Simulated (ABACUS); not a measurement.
NbRu in ABACUS: the effect of functional

NbRu:

```
Ru Nb
1.0
     3.01987    0.00000    0.00000
     0.00000    3.01987    0.00000
     0.00000    0.00000    3.40238
Ru Nb
1 1
Direct
  0.50000 0.50000 0.50000
  0.00000 0.00000 0.00000
```

The cell isn't the ideal one: volume scaled by 1.02.

Alike in all runs:

* Program: ABACUS 3.10.1
* Task: equation of state
* Potentials or basis: SG15 ONCV 1.2 PBE
* Cutoff: 1143 eV
* Density cutoff: 4572 eV
* Basis: plane waves
* k mesh: 6 × 6 × 6
* Occupations: fermi-dirac, width 0.05 eV
* Spin: no spin polarisation

| functional | pressure (GPa) |
| --- | --- |
| LDA | -4.7 |
| PBEsol | ? |
| TPSS | 3.6 |
| SCAN | 1.6 |

What does the run with functional PBEsol give?

Pressure -0.4 GPa.

Caveats: the potentials were made for another functional, which shifts forces and pressure.

Cost: 4 timed runs behind this (inputs of 2 atoms) took 9.4 to 24 s of wall time each, on 4 MPI ranks of Intel Xeon 6975P-C (Granite Rapids). The hosts were shared with other jobs, which can slow a run.
